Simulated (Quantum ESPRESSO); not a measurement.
Crystal: SiC (Moissanite 3C).

```
CELL_PARAMETERS angstrom
0.00000 2.17900 2.17900
2.17900 0.00000 2.17900
2.17900 2.17900 0.00000
ATOMIC_POSITIONS crystal
Si 0.00000 0.00000 0.00000
C 0.75000 0.75000 0.75000
```

```yaml
Program: Quantum ESPRESSO 7.5
Task: Wannier functions
Functional: LDA
Potentials_or_basis: PseudoDojo 0.4.1 SR LDA standard
Cutoff: 1116 eV
Density_cutoff: 4463 eV
k_mesh: 6 × 6 × 6
Occupations: fermi-dirac, width 0.05 eV
Spin: no spin polarisation
Form_of_the_LDA_correlation: PW92
Mixing_beta: 0.5
Most_SCF_iterations: 120
SCF_threshold: 4e-10 Ry
k_mesh_for_the_Wannier_functions: 6 × 6 × 6
```

Start: SCDM on the occupied bands. The reference level is the Fermi level, or the middle of the gap.

Task: With SCDM on the occupied bands, how many functions result, how localised are they, and how well do they interpolate the bands?

Result: 4 functions with spreads from 1.12 to 1.12 Å², 4.5 Å² in all; they miss the direct bands by 20 meV (root mean square).

Wannier functions:
| function | nearest atom | distance (Å) | spread (Å²) | on-site energy from the reference level (eV) |
| --- | --- | --- | --- | --- |
| 1 | 2 C | 0.66 | 1.12 | -6.53 |
| 2 | 2 C | 0.66 | 1.12 | -6.53 |
| 3 | 2 C | 0.66 | 1.12 | -6.53 |
| 4 | 2 C | 0.66 | 1.12 | -6.53 |

Parts of the spread (Å²): invariant 3.86, diagonal 0.004, off-diagonal 0.61, total 4.47. Against the direct bands the interpolation misses by 20 meV (root mean square) and 86 meV at most, for states up to 1 eV over the reference level.

The Quantum ESPRESSO run behind this (2 atoms in its input) took 66 s on one thread of Arm Neoverse V2. The host was shared with other jobs.
